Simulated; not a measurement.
RbScS2 (from a published structure) was relaxed with 3 functionals, cell and atoms free, the symmetry of the start kept (meshes: PBE 8×8×8, r2SCAN 8×8×8, PBEsol 8×8×8). Spin-unpolarised calculation; the starting structure is a published one, and the numbers are computed.

The PBE result:
Space group R-3m:H (No. 166). a = 3.870 Å, b = 3.870 Å, c = 22.801 Å, α = 90.00°, β = 90.00°, γ = 120.00°
```csv
atom,site,symmetry,x,y,z
Rb,3a,-3m,0.0000,0.0000,0.0000
Sc,3b,-3m,0.3333,0.6667,0.1667
S,6c,3m,0.0000,0.0000,0.2276
```

It is trigonal, R-3m (No. 166); conventional cell a = 3.870 Å, c = 22.801 Å, 24.65 Å³ an atom. Around Rb lie 6 S at 3.29 Å; around Sc lie 6 S at 2.63 Å; around S lie 3 Sc at 2.63 Å and 3 Rb at 3.29 Å.

(1) Order the functionals by the relaxed volume, smallest first.
A. PBE
B. r2SCAN
C. PBEsol

(2) How does the cell change with r2SCAN?

(3) How does the cell change with PBEsol?

(4) Held at the r2SCAN cell, what mean stress does PBE find, and does its sign point to its own minimum?

Answers

(1) C (23.50 Å³/atom), B (24.35 Å³/atom), A (24.65 Å³/atom).

(2) a = 3.851 Å, c = 22.752 Å; the volume differs by -1.2 % from PBE's. Rb is surrounded by 6 S at 3.27 Å; Sc is surrounded by 6 S at 2.62 Å; S is surrounded by 3 Sc at 2.62 Å and 3 Rb at 3.27 Å.

(3) a = 3.807 Å, c = 22.464 Å; the volume differs by -4.7 % from PBE's. Around Rb lie 6 S at 3.23 Å; around Sc lie 6 S at 2.60 Å; around S lie 3 Sc at 2.60 Å and 3 Rb at 3.23 Å.

(4) Yes. PBE +0.62 GPa, and its relaxed volume is +1.2 % from r2SCAN's. Compression counts positive, so a positive stress asks for a larger cell.

Wall times with 4 atoms in the input: PBE band structure, 10 s; PBE relaxation, 24 s; PBEsol relaxation, 31 s; r2SCAN relaxation, 70 s. They ran on 2 threads of Arm Neoverse N1. Launch command: `dft run input.yaml --threads 2 --pin off --max-ram 2211MiB --backend cpu --events-out ev --progress --plain --runs-dir out`. The times give a sense of scale, and aren't a controlled comparison. The hosts were shared, so the times are rough. The program was a development build.
